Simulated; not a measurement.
Crystal: NbIr.

```
Ir Nb
1.0
     2.85035    0.00000    0.00000
     0.00000    2.85035    0.00000
     0.00000    0.00000    3.86100
Ir Nb
1 1
Direct
  0.00000 0.00000 0.00000
  0.50000 0.50000 0.50000
```

- Program: an electronic-structure code
- Task: relaxation of cell and atoms
- Functional: RPBE
- Potentials or basis: built-in PAW
- Cutoff: 420 eV (not typed: the program's choice for these potentials)
- k mesh: 9 × 9 × 7
- Occupations: fermi-dirac, width 0.05 eV
- Spin: no spin polarisation

At the start: volume 15.68 Å³/atom.

Question: Where does the relaxation end?

Answer: It ends after 4 steps and the volume is 16.27 Å³/atom (+3.7 %); space group P4/mmm (No. 123, to 0.05 Å).

Step by step:
```
step  energy change (eV)  largest force (eV/Å)  volume (Å³)
   1              0.0000                0.0000        31.37
   2             -0.0342                0.0000        32.70
   3             -0.0349                0.0000        32.53
   4             -0.0354                0.0000        32.53
```

Final structure:
```yaml
crystal:
  lattice:
    - [2.87931, 0.00000, 0.00000]
    - [0.00000, 2.87931, 0.00000]
    - [0.00000, 0.00000, 3.92413]
  atoms:
    - { symbol: Ir, position: [0.00000, 0.00000, 0.00000] }
    - { symbol: Nb, position: [0.50000, 0.50000, 0.50000] }
```

Caveat: the plane-wave basis is chosen anew once the cell has moved, so the energies of steps on either side of that aren't comparable; the PAW data sets come from PBE, with cores solved anew for the run's functional, which leaves a small shift of forces and pressure.

The RPBE cell relaxation behind this (2 atoms in its input) took 5.7 s of wall time on 2 threads of Arm Neoverse V1, with a peak memory of 0.34 GiB. Command: `dft run input.yaml --threads 2 --pin off --max-ram 5632MiB --backend cpu --events-out ev --progress --plain --runs-dir out`. The host was shared with other jobs. The program was a development build.
